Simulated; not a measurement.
## NaInGe2O6 — Na-23 nuclear quadrupole resonance

Cell: a refined structure from the COD whose atoms were relaxed with PBE, the cell held.

Space group C2/c (No. 15); a = 10.2215, b = 9.1814, c = 5.5931 Å, β = 107.13°.

```csv
site,Wyckoff,site symmetry,x,y,z
Na,4e,2,0.5000,0.8055,0.7500
In,4e,2,0.5000,0.3978,0.7500
Ge,8f,1,0.2924,0.0911,0.7454
O9,8f,1,0.3568,0.2623,0.8445
O13,8f,1,0.1119,0.0840,0.6447
O17,8f,1,0.3634,0.0283,0.5071
```

One atom of each set is listed; the run and its k-mesh use a cell of 20 atoms with edges of 6.87, 6.87, 5.59 Å.

The numbers come from a DFT calculation (PBE, plane waves and PAW, scalar-relativistic, 420 eV cutoff, Γ-centred 4×4×4 k-points, Fermi–Dirac smearing 0.02 eV).

Na-23: I = 3/2, Q = 104.0 mb (year-2017 value). Static lattice, zero field.

Question: Predict the zero-field Na-23 lines of each site.

Answer: For I = 3/2 there is one line, ν = (|C_Q|/2)(1 + η²/3)^½.

```
site  atoms  V_zz (10²¹ V/m²)  C_Q (MHz)     η  line frequencies (MHz)
  Na      2              1.05       2.64  0.73                    1.43
```

At this cell the principal stresses reach 5 GPa in size with PBE, which can matter for small gradients.

The relaxation (9 steps) took 6.1 min of wall time (6.1 min of CPU time) and 0.88 GiB at its peak, on 1 thread of Arm Neoverse V2 (aarch64; 8 cores open to the job, memory cap 3.0 GiB, no GPU), a shared host with a load of 0.7 a core.
